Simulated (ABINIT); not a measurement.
Here is an ABINIT 10.8.3 (patched build) calculation.

File run.abi:

```
pp_dirpath "./"
pseudos "Mo.upf, Ti.upf"

acell 3*1.0 Angstrom
rprim
     1.5935720000    -2.3604228448     0.0000000000
     1.5935720000     2.3604228448     0.0000000000
     0.0000000000     0.0000000000     4.2507215034
ntypat 2
znucl 42 22
natom 2
typat 1 2
chkprim 0
chksymtnons 0
tolsym 1.0e-6
xred
            0.0            0.0            0.0
            1/2            1/2            1/2

ecut 42.0
ecutsm 0.5

kptopt 1
ngkpt 8 8 4
nshiftk 1
shiftk 0.0 0.0 0.0

ixc -116133

nband 17
occopt 3
tsmear 0.05 eV

nstep 80
tolvrs 1.0e-12

iomode 3
prteig 0
prtebands 0
prtwf 0
prtden 0

ionmov 2
optcell 2
ntime 50
tolmxf 2.0e-5
dilatmx 1.08
```

Potentials or basis: PseudoDojo NC SR PBEsol v0.4.1 standard.

Run with:

```bash
$ mpirun --bind-to none -np 4 abinit run.abi > log 2>&1
```

(1) What does it give for the band gap on the k mesh?

(2) What does it give for the relaxed cell?

(3) What does it give for the relaxed volume?

(4) Predict the space group after relaxing (to 0.05 Å).

Results:

(1) none (metal or under the smearing width).

(2) a = 2.785 Å, b = 2.785 Å, c = 4.291 Å, α = 90.00°, β = 90.00°, γ = 112.37°.

(3) 15.39 Å³/atom.

(4) Cmmm (No. 65).

Caveat: the k mesh is coarse (spacing up to 0.37 Å⁻¹), so the values aren't converged.

Timing: the PBEsol cell relaxation behind this (2 atoms in its input) needed 7.6 min of wall time on 4 MPI ranks of Arm Neoverse V1. The host was shared, so the time is rough.
